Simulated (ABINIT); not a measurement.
A run of ABINIT 10.8.3 (patched build):

Contents of run.abi:

```
pp_dirpath "./"
pseudos "Pb.upf, Ca.upf, O.upf"

acell 3*1.0 Angstrom
rprim
     4.8470000000     0.0000000000     0.0000000000
     0.0000000000     4.8470000000     0.0000000000
     0.0000000000     0.0000000000     4.8470000000
ntypat 3
znucl 82 20 8
natom 5
typat 1 2 2 2 3
chkprim 0
chksymtnons 0
tolsym 1.0e-6
xred
            0.0            0.0            0.0
            1/2            1/2            0.0
            1/2            0.0            1/2
            0.0            1/2            1/2
            1/2            1/2            1/2

ecut 1142.878222 eV
ecutsm 0.5

kptopt 1
ngkpt 4 4 4
nshiftk 1
shiftk 0.0 0.0 0.0

ixc 7

nband 30
occopt 3
tsmear 0.00183747

nstep 80
tolvrs 1.0e-12

iomode 3
prteig 0
prtebands 0
prtwf 0
prtden 0

ionmov 2
optcell 2
ntime 50
tolmxf 2.0e-5
dilatmx 1.08
```

Potentials or basis: PseudoDojo NC SR LDA v0.4.1 standard.

The run is started by

```bash
$ abinit run.abi > log 2>&1
```

Hardware: 1 thread of Arm Neoverse V1, on a shared host.

**Question.** Estimate the wall time of this run.

**Answer.** Wall time 16 min on 1 thread of Arm Neoverse V1, with other jobs on the host, peak memory 0.16 GiB. Counts: scf iterations 85, mpi ranks 1, k points 10, bands 30, plane waves 12653, ion steps 5.
